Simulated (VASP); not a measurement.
Crystal: Sr3SnO.

```
CELL_PARAMETERS angstrom
5.12000 0.00000 0.00000
0.00000 5.12000 0.00000
0.00000 0.00000 5.12000
ATOMIC_POSITIONS crystal
Sn 0.00000 0.00000 0.00000
Sr 0.50000 0.50000 0.00000
Sr 0.50000 0.00000 0.50000
Sr 0.00000 0.50000 0.50000
O 0.50000 0.50000 0.50000
```

| Quantity | Value |
| --- | --- |
| Program | VASP 6.6.1 |
| Task | relaxation of cell and atoms |
| Functional | PBE |
| Potentials or basis | VASP PAW PBE potentials, release 64 (Sn_d_GW, Sr_sv_GW, O_GW) |
| Cutoff | 680 eV |
| k mesh | 5 × 5 × 5 |
| Occupations | fermi-dirac, width 0.05 eV |
| Spin | no spin polarisation |

At the start: pressure 1.4 GPa; volume 26.84 Å³/atom.

Task: How do energy, volume and symmetry change on relaxing?

Result: Over 3 steps the energy falls by 3.7 meV/atom and the volume is 27.67 Å³/atom (+3.1 %); space group Pm-3m (No. 221, to 0.05 Å).

Step by step:
```csv
step,energy change (eV),largest force (eV/Å),pressure (GPa),volume (Å³)
1,0.0000,0.0000,1.41,134.22
2,-0.0181,0.0000,-0.17,138.86
3,-0.0183,0.0000,0.01,138.36
```

Final structure:
```
Sn Sr O
1.0
     5.17214    0.00000    0.00000
     0.00000    5.17214    0.00000
     0.00000    0.00000    5.17214
Sn Sr O
1 3 1
Direct
  0.00000 0.00000 0.00000
  0.50000 0.50000 0.00000
  0.50000 0.00000 0.50000
  0.00000 0.50000 0.50000
  0.50000 0.50000 0.50000
```

Run time: the PBE cell relaxation behind this (5 atoms in its input) needed 4.7 min (wall time) on one MPI rank of Intel Xeon Platinum 8259CL (Skylake/Cascade Lake). Command: `mpirun -np 1 vasp_std > vasp.out`. The host was shared with other jobs.
